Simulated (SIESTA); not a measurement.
Wanted: the native input for a SIESTA 5.4.2 run.

```
Task                : band structure
Functional          : PBEsol
Potentials or basis : PseudoDojo 0.4 standard (PBEsol files)
Basis               : DZP (energy shift 0.003 Ry; two zetas on semicore shells)
Grid cutoff         : 800 Ry
Energy shift        : 0.003 Ry
k mesh              : 9 × 9 × 8
Occupations         : fermi-dirac, width 0.05 eV
Spin                : no spin polarisation
```

The system is TaRu.

```xyz
2
Lattice="3.0530 0.0000 0.0000 0.0000 3.0530 0.0000 0.0000 0.0000 3.4568" Properties=species:S:1:pos:R:3 pbc="T T T"
Ta    1.5265    1.5265    1.7284
Ru    0.0000    0.0000    0.0000
```

The cell isn't the ideal one: cell strained along z.

The input as run:

TaRu.fdf

```
SystemName                      TaRu
SystemLabel                     TaRu
NumberOfSpecies                 2
NumberOfAtoms                   2
%block ChemicalSpeciesLabel
  1  73 Ta
  2  44 Ru
%endblock ChemicalSpeciesLabel

LatticeConstant                 1.0 Ang
%block LatticeVectors
     3.0530000000     0.0000000000     0.0000000000
     0.0000000000     3.0530000000     0.0000000000
     0.0000000000     0.0000000000     3.4567800000
%endblock LatticeVectors
AtomicCoordinatesFormat         Fractional
%block AtomicCoordinatesAndAtomicSpecies
     0.5000000000     0.5000000000     0.5000000000  1  Ta
     0.0000000000     0.0000000000     0.0000000000  2  Ru
%endblock AtomicCoordinatesAndAtomicSpecies

%block kgrid.MonkhorstPack
    9   0   0  0.0
    0   9   0  0.0
    0   0   8  0.0
%endblock kgrid.MonkhorstPack
XC.Functional                   GGA
XC.Authors                      PBEsol
PAO.BasisSize                   DZP
PAO.EnergyShift                 0.003 Ry
Mesh.Cutoff                     800 Ry
OccupationFunction              FD
ElectronicTemperature           0.05 eV
MaxSCFIterations                120
SCF.MustConverge                false
SCF.Mixer.Method                Pulay
SCF.Mixer.Weight                0.25
SCF.Mixer.History               8
SCF.DM.Tolerance                5.0e-05
SCF.H.Tolerance                 1.0e-03 eV
WriteForces                     true
Charge.Mulliken                 end
BandLinesScale                  ReciprocalLatticeVectors
%block BandLines
    1    0.000000   0.000000   0.000000  \Gamma
    8    0.000000   0.500000   0.000000  X
    8    0.500000   0.500000   0.000000  M
   12    0.000000   0.000000   0.000000  \Gamma
    7    0.000000   0.000000   0.500000  Z
    8    0.000000   0.500000   0.500000  R
    8    0.500000   0.500000   0.500000  A
   12    0.000000   0.000000   0.500000  Z
    1    0.000000   0.500000   0.000000  X
    7    0.000000   0.500000   0.500000  R
    1    0.500000   0.500000   0.000000  M
    7    0.500000   0.500000   0.500000  A
%endblock BandLines
%block PAO.Basis
  Ta 5
  n=5 0 2
    3.138 0.000
  n=6 0 2
    7.687 0.000
  n=5 1 2
    3.782 0.000
  n=6 1 1
    7.687
  n=5 2 2
    7.138 0.000
  Ru 5
  n=4 0 2
    3.003 0.000
  n=5 0 2
    8.548 0.000
  n=4 1 2
    3.442 0.000
  n=5 1 1
    8.548
  n=4 2 2
    5.925 0.000
%endblock PAO.Basis
```

Potentials or basis: PseudoDojo 0.4 standard (PBEsol files), DZP (energy shift 0.003 Ry; two zetas on semicore shells).

Command:

```bash
$ siesta < TaRu.fdf > TaRu.out 2>&1
```

It gave:

```yaml
Pressure: -8.1 GPa
Band_gap_on_the_k_mesh: none (metal or under the smearing width)
```

Caveat: short orbitals over semicore shells can move pressures by several GPa; spin-orbit coupling is left out, which moves the levels of the heavy elements; the basis of atomic orbitals isn't converged, which shifts pressures, moduli and gaps.

It took 2.6 min on 1 thread of Intel(R) Xeon(R) Platinum 8375C CPU @ 2.90GHz (Ice Lake), with other jobs on the host, peak memory 0.37 GiB.
